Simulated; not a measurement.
RuN2:

```xyz
6
Lattice="4.1132 0.0000 0.0000 0.0000 4.9313 0.0000 0.0000 0.0000 2.7171" Properties=species:S:1:pos:R:3 pbc="T T T"
Ru    2.0566    2.4657    1.3585
Ru    0.0000    0.0000    0.0000
N     3.6171    2.9152    0.0000
N     2.5527    0.4495    1.3585
N     0.4961    2.0161    0.0000
N     1.5605    4.4818    1.3585
```

The cell comes from a database or a generator and needn't be the stable form of this composition.

```yaml
Program: an electronic-structure code
Task: single point
Functional: PBE
Potentials_or_basis: built-in PAW
Cutoff: "420 eV (not typed: the program's choice for these potentials)"
k_mesh: 7 × 6 × 10
Occupations: fermi-dirac, width 0.05 eV
Spin: no spin polarisation
```

On this cell: pressure -2.7 GPa; largest force 0.080 eV/Å; band gap on the k mesh none (metal or under the smearing width).

The same run follows on a disturbed copy (atoms moved at random, drawn with an rms of 0.05 Å):

```
Ru N
1.0
     4.11322    0.00000    0.00000
     0.00000    4.93130    0.00000
     0.00000    0.00000    2.71709
Ru N
2 4
Direct
  0.50237 0.49185 0.49580
  0.99898 0.98284 0.99731
  0.87614 0.60138 0.98593
  0.61173 0.10231 0.48272
  0.12457 0.40696 0.01417
  0.38137 0.91250 0.50216
```

Question: What changes?

Answer: The energy (extrapolated to zero smearing) moves by +42.5 meV/atom; pressure -2.1 GPa; largest force 2.256 eV/Å; band gap on the k mesh none (metal or under the smearing width).

Forces in eV/Å, atoms in the order of the input:
```
Ru  -0.421  1.120  0.097
Ru  -0.051  2.235  0.035
N    0.797 -2.059  0.462
N    0.741 -1.248  0.303
N   -0.443  0.280 -0.591
N   -0.623 -0.328 -0.307
```

Stress tensor (GPa, compression positive):
```
-4.51  2.86  0.41
 2.86 -0.66  1.03
 0.41  1.03 -1.12
```

Cost: of two timed runs behind this (PBE single point; inputs of 6 atoms), the shorter needed 4.2 s of wall time and the longer 12 s, on 2 threads of Intel Xeon at 2.6 GHz (Ice Lake). Launch command: `dft run input.yaml --threads 2 --pin off --max-ram 5120MiB --backend cpu --events-out ev --progress --plain --runs-dir out`. The hosts were shared, so the times are rough. The program was a development build.
